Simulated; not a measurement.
The geometry is COD entry 9016437, unchecked; take it as a test cell.

An input for HCl: DFT, PBE, PAW with the program's default frozen-core files, scalar-relativistic.

Command: `dft run input.yaml --threads 1 --pin off --max-ram 3072MiB --backend cpu --events-out ev --progress --plain --runs-dir out` The run took 53 s on 1 thread of Arm Neoverse V1 (shared host).

```yaml
crystal:
  lattice:
    - [2.9125, -2.5265, 0.0]
    - [2.9125, 2.5265, 0.0]
    - [0.0, 0.0, 5.373]
  atoms:
    - { symbol: H, position: [0.919, 0.081, 0.83] }
    - { symbol: H, position: [0.081, 0.919, 0.33] }
    - { symbol: Cl, position: [0.75, 0.25, 0.0] }
    - { symbol: Cl, position: [0.25, 0.75, 0.5] }
kpoints:
  mp_grid: { grid: [8, 8, 6] }
  band_path:
    path:
      - [0.0, 0.0, 0.0]
      - [0.5, 0.5, 0.0]
      - [0.5618748992, 0.4381251008, 0.0]
      - [0.4381251008, -0.4381251008, 0.0]
      - [0.0, 0.0, 0.0]
      - [0.0, 0.0, -0.5]
      - [0.4381251008, -0.4381251008, -0.5]
      - [0.5618748992, 0.4381251008, -0.5]
      - [0.5, 0.5, -0.5]
    npoints: 14
scf:
  occupations: { method: fermi_dirac, width: 0.01 }
hamiltonian:
  xc: pbe
  pseudopotentials: { kind: paw }
output:
  forces: true
  stress: true
  eigenvalues: true
  efg: { contact_densities: true }
  populations: true
  bader: true
  dos: { projected: true, de: 0.2, e_range: [-14, 8] }
  write_density: true
  write_potential: true
  elf: true
  volumetric_format: npy
```

Set-up and iterations as logged by the program (the results part is left out, to be predicted):

```
Engine: dft
Pseudopotentials: kind: paw
Pseudopotential: H, paw, valence charge 1, recommended cutoff 420 eV (normal)
Pseudopotential: Cl, paw, valence charge 7, recommended cutoff 420 eV (normal)
Functional definition: PBE
  parameter kappa = 0.804
  parameter beta = 0.06672455060314922
  exchange = pbe_x(kappa = kappa, mu = beta*pi^2/3)
  correlation = pbe_c(beta = beta)
Crystal: 4 atoms, lattice volume = 79.074 Å³
Basis set: ecut = 420 eV, 1561 PW (Γ), exchange–correlation on 54×54×72 points (8 copies of the dense FFT grid, shifted against one another)
Bands: 12, of which v1, the nominal top of the filled ones, is band 8 counted from 1 (7 counted from 0)
Symmetry: 4 space group operations
Space group: Cmc21 (ITA 36), of the structure as read, at distance tolerance 4.3e-5 Å
k-points: 84 of 384 (time reversal used)
Non-local potential: H, projectors of the file, l = 0: 2, l = 1: 1
Non-local potential: Cl, projectors of the file, l = 0: 2, l = 1: 2, l = 2: 2
PAW form: soft (Blöchl's): semilocal exchange-correlation on the pseudo side does not see the compensation charge
PAW one-centre angular grid: H, 110 points (default); XC on 64 Gauss nodes
PAW one-centre angular grid: Cl, 110 points (default); XC on 64 Gauss nodes
Initial density: superposition of atomic densities (neutral atoms: chi_scale 0, normalization atom), corrected by the library's trained network
Initial wavefunctions: pseudopotential atomic-orbital guess
Functional: x = pbe(κ = 0.804, μ = 0.2195149727645171), c = pbe(β = 0.06672455060314922)
SCF iter   1: F=—  HF=-2192.621177 eV  |F-HF|=—  |Δ(HF+E_count)|=         —  Δρ=1.37e-3  dr2=6.24e-4  ethr=1.77e-3  ⟨swp⟩=7.1  Hψ=7481  notcnv=0
SCF iter   2: F=—  HF=-2192.619300 eV  |F-HF|=—  |Δ(HF+E_count)|=   1.88e-3  Δρ=6.25e-4  dr2=7.34e-5  ethr=3.90e-6  ⟨swp⟩=2.4  Hψ=2585  notcnv=0
SCF iter   3: F=—  HF=-2192.619451 eV  |F-HF|=—  |Δ(HF+E_count)|=   1.51e-4  Δρ=1.72e-4  dr2=7.83e-6  ethr=4.59e-7  ⟨swp⟩=2.0  Hψ=1953  notcnv=0
SCF iter   4: F=—  HF=-2192.619463 eV  |F-HF|=—  |Δ(HF+E_count)|=   1.22e-5  Δρ=4.90e-5  dr2=1.03e-6  ethr=4.89e-8  ⟨swp⟩=2.4  Hψ=1613  notcnv=0
iter 5 did not close the SCF: its close was put off for the readings that it lacked (scf_convergence_deferred on its scf_iter line)
SCF iter   5: F=-2192.619464 eV  HF=-2192.619464 eV  |F-HF|=8.54e-9  |Δ(HF+E_count)|=   5.97e-7  Δρ=8.15e-6  dr2=2.12e-8  ethr=6.43e-9  ⟨swp⟩=2.1  Hψ=1522  notcnv=0
SCF iter   6: F=-2192.619464 eV  HF=-2192.619464 eV  |F-HF|=2.69e-10  |Δ(HF+E_count)|=   1.00e-8  Δρ=1.64e-6  dr2=9.29e-10  ethr=1.32e-10  ⟨swp⟩=6.0  Hψ=5876  notcnv=0
```

(1) What pressure will this run report?

(2) How large will the largest force be?

(3) Is there a band gap?

Results:

(1) 3.65 GPa (positive in compression).

(2) 1.722 eV/Å.

(3) 5.83 eV, direct at Γ.
